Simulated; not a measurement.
# CuAu3 (Pm-3m): notebook, part 2 of 2

### 4 Band structure, HSEsol

input

```
crystal:
  lattice:
    - [3.98, 0.0, 0.0]
    - [0.0, 3.98, 0.0]
    - [0.0, 0.0, 3.98]
  atoms:
    - { symbol: Au, position: [0.5, 0.5, 0.0] }
    - { symbol: Au, position: [0.5, 0.0, 0.5] }
    - { symbol: Au, position: [0.0, 0.5, 0.5] }
    - { symbol: Cu, position: [0.0, 0.0, 0.0] }
hamiltonian:
  xc:
    exchange: hjs_pbesol
    correlation: pbesol
    exx: { coeff: 0.25, omega: 0.207 }
  pseudopotentials: { kind: paw }
kpoints:
  mp_grid: { grid: [4, 4, 4] }
  band_path:
    path:
      - [[0.0, 0.0, 0.0], [0.0, 0.5, 0.0], [0.5, 0.5, 0.0], [0.0, 0.0, 0.0], [0.5, 0.5, 0.5], [0.0, 0.5, 0.0]]
      - [[0.5, 0.5, 0.0], [0.5, 0.5, 0.5]]
    npoints: 4
scf:
  occupations: { method: fermi_dirac, width: 0.05 }
  n_extra_bands: 10
output:
  forces: true
  stress: true
  eigenvalues: true
  fatbands: false
```

Potentials or basis: built-in PAW.

Log:

```text
Warning: output.stress: scf.convergence.dr2_threshold = 1e-7 eV (the SCF's general default) is looser than the 4e-10 eV advised for a printed stress (1e-10 eV for each atom of the cell: 4). What an SCF threshold leaves in a stress goes as its square root, and in the free energy as the threshold itself, and one threshold admits the most on a small cell: of the crystals measured, under no hybrid functional and no lock of the moments, on runs that ended without the residual-converged pass, on stresses that held no estimate of that error, the worst erred by over 100 MPa in a component at 1e-7 eV an atom and by under 5 at 1e-10. Set scf.convergence.dr2_threshold to 4e-10 eV or tighter. The threshold is an SCF's pass mark: one that does not reach it within its budget of iterations ends unconverged, or closes short of it on a stop that the run arms, and scf.convergence.dr2_threshold's page says what that costs each kind of run
Warning: output.stress: scf.exx.energy_threshold = 1e-6 eV is looser than the 4e-8 eV advised for a stress under a hybrid functional (1e-8 eV for each atom of the cell: 4). Every SCF of the exchange loop can meet its threshold on dr2 while the loop round them stops early: no threshold on dr2 bounds what that leaves in the stress. Set scf.exx.energy_threshold to 4e-8 eV or tighter. The threshold is the loop's pass mark: a loop that does not reach it within its budget of cycles ends unconverged, and scf.exx.energy_threshold's page has the law
scf.n_extra_bands = 10 over 38 filled bands (N_el = 76.0): the run solves 48 bands
GPUs: using 1 of 1 available (devices: 1).
Engine: dft, x86_64-unknown-linux-gnu
Pseudopotentials: kind: paw
Pseudopotential: Au, paw, valence charge 19, recommended cutoff 420 eV (normal), Au.paw
Pseudopotential: Cu, paw, valence charge 19, recommended cutoff 420 eV (normal), Cu.paw
Functional definition: unnamed
  parameter a_1 = 0.25
  parameter omega_1 = 0.207/angstrom
  exchange = pbe_x(mu = 0.12345679012345678) + (-a_1)*hjs_pbesol_x_sr(omega_1) + a_1*exact_x_sr(omega_1)
  correlation = pbe_c(beta = 0.046)
device memory: the entry about to start is reckoned to put 0.9 GiB on a device that reports 39.5 GiB free (of which the cap on the GPU budget leaves the run 18.0 GiB)
GPU FFT provider: cuFFT
GPU libraries: cuBLAS 13.8.2, cuFFT 12.4.0, cuSOLVER 12.3.4
[... 96 lines left out ...]
  E_kinetic    = 2117.822765
  E_local      = -9375.912491  (includes V_loc(G=0)·N_el)
  E_nonlocal   = 648.365088
  E_hartree    = 4087.903033
  E_xc         = -613.811676
  E_vxc        = -743.011438  (∫ρ·V_xc dr)
  E_exx        = -322.191161  (= α·E_x^exact, valence–valence)
  E_paw        = -30298.520395  (= ΣΔE_a)
  E_vpaw       = -1340.634958  (= ΣTr[D̂ρ^β])
  E_aug_tail   = 0.004553  (compensation charges beyond the density's cutoff)
  E_ewald      = -11976.562927
  E_core_change = -5.136505  (= ΣΔE_core)
  E_smearing   = -0.019741  (= −TS)
  E_closure    = 0.000005  (closes the sum)
  Σ components = -45738.059450   (vs F -45738.059450, Δ=0.00e0)
--- Forces (eV/Å), atoms counted from 1 ---
  atom   1  Au    -0.00000000     0.00000000     0.00000000
  atom   2  Au     0.00000000    -0.00000000    -0.00000000
  atom   3  Au     0.00000000     0.00000000    -0.00000000
  atom   4  Cu    -0.00000000     0.00000000    -0.00000000
  max |Σ_I F_I| component: 1.33e-28 eV/Å
--- Stress (GPa, compression-positive) ---
       -0.949835       0.000000       0.000000
       -0.000000      -0.949835       0.000000
        0.000000       0.000000      -0.949835
  P = ⅓ Tr σ = -0.9498 GPa (-9.498 kbar)
--- Band table (eV; the first three rows and the last of 10) ---
  k-point 0: bands = ["-98.0567", "-90.7682", "-90.7487", "-90.7487", "-53.9889", "-53.9889", "-53.9889", "-41.0576", "-41.0576", "-41.0576", "-40.8929", "-40.8929", "-40.8929", "-40.8130", "-40.8130", "-40.8130", "8.5922", "10.7693", "11.6197", "11.6197", "11.6197", "11.7600", "11.7600", "14.2813", "14.2813", "14.2813", "15.6070", "15.6070", "16.6770", "16.6770", "16.7709", "17.0009", "17.0009", "17.0009", "17.3132", "17.3132", "17.3132", "20.8347", "20.8347", "20.8347", "26.4875", "26.4875", "27.5106", "30.3056", "30.3056", "30.3056", "31.7174", "31.7174"]
  k-point 1: bands = ["-98.0567", "-90.7657", "-90.7513", "-90.7487", "-53.9889", "-53.9889", "-53.9887", "-41.0398", "-41.0398", "-41.0226", "-40.8977", "-40.8977", "-40.8940", "-40.8485", "-40.8263", "-40.8263", "9.3953", "11.2290", "11.8240", "11.9134", "12.0509", "12.0509", "12.3174", "13.9884", "14.4057", "14.4057", "15.1535", "15.6856", "15.6856", "15.7188", "16.1934", "16.3595", "16.5574", "16.6067", "16.6067", "16.9958", "17.3061", "17.5909", "23.0037", "23.0037", "26.3699", "26.4172", "29.5637", "29.5637", "29.9339", "30.2064", "31.1681", "32.4677"]
  k-point 2: bands = ["-98.0566", "-90.7617", "-90.7552", "-90.7487", "-53.9888", "-53.9888", "-53.9884", "-41.0173", "-41.0173", "-40.9508", "-40.9204", "-40.9069", "-40.9069", "-40.8950", "-40.8395", "-40.8395", "10.7830", "11.9305", "11.9328", "12.0988", "13.0099", "13.0099", "13.1828", "13.6265", "13.7074", "13.7074", "14.5750", "14.7217", "15.0518", "15.0518", "15.2478", "15.9592", "16.0172", "16.0172", "16.1279", "16.3519", "16.9910", "17.2994", "25.8891", "26.1572", "26.1572", "26.2367", "26.8047", "26.8047", "28.8650", "30.2119", "35.5696", "35.5696"]
  k-point 9: bands = ["-98.0566", "-90.7553", "-90.7553", "-90.7553", "-53.9888", "-53.9888", "-53.9888", "-41.1501", "-41.0067", "-41.0067", "-41.0067", "-40.8514", "-40.8514", "-40.8088", "-40.8088", "-40.8088", "11.1364", "11.1992", "11.1992", "11.1992", "13.4257", "13.4257", "13.4257", "14.2109", "14.2109", "14.2109", "14.7489", "14.7489", "16.7594", "16.7594", "16.7752", "16.7752", "16.7752", "16.8660", "16.8660", "16.8660", "18.2764", "18.4420", "18.4420", "18.4420", "23.1720", "23.1720", "23.1720", "24.6325", "35.1215", "35.5137", "35.5137", "35.5137"]
```

Run time: 35 s. Hardware: 1 × NVIDIA H100 80GB HBM3 with 2 threads of AMD EPYC 7R13 (Zen 3), shared host; peak memory 2 GiB.

What came out:

* Free energy: -45738.0595 eV
* Pressure: -0.9 GPa
* Band gap on the k mesh: none (metal or under the smearing width)

Levels at the corners of the path, in eV from the Fermi level:
```csv
point,band 36,band 37,band 38,band 39,band 40,band 41
Γ,-2.07,-2.07,1.45,1.45,1.45,7.10
X,-3.03,-2.39,-2.09,6.50,6.77,6.77
M,-3.24,-1.23,-0.29,-0.01,-0.01,9.59
Γ,-2.07,-2.07,1.45,1.45,1.45,7.10
R,-2.52,-1.11,-0.94,-0.94,-0.94,3.79
X,-3.03,-2.39,-2.09,6.50,6.77,6.77
M,-3.24,-1.23,-0.29,-0.01,-0.01,9.59
R,-2.52,-1.11,-0.94,-0.94,-0.94,3.79
```

Caveat: the k mesh is coarse (spacing up to 0.39 Å⁻¹), so the values aren't converged, least of all with exact exchange; spin-orbit coupling is left out, which moves the levels of the heavy elements; the PAW data sets come from PBE, with cores solved anew for the run's functional, which leaves a small shift of forces and pressure; the thresholds are loose for stress.

### 5 Summary

| level | gap on the mesh (eV) | pressure (GPa) |
| --- | --- | --- |
| HSE06 | none | 4.7 |
| HSE03 | none | 5.0 |
| HSEsol | none | -0.9 |

Alike in all rows: task band structure; potentials or basis built-in PAW; no spin polarisation; cell as given; k mesh 4 × 4 × 4; cutoff (eV) 420; smearing fermi-dirac 0.05 eV; the mesh is coarse, so values aren't converged.

Caveats: all runs use coarse meshes; spin-orbit coupling is left out, which moves the levels of the heavy elements; the PAW data sets come from PBE, with cores solved anew for the run's functional, which leaves a small shift of forces and pressure; the thresholds are loose for stress.

Absolute energies hang on the potentials; compare differences alone.
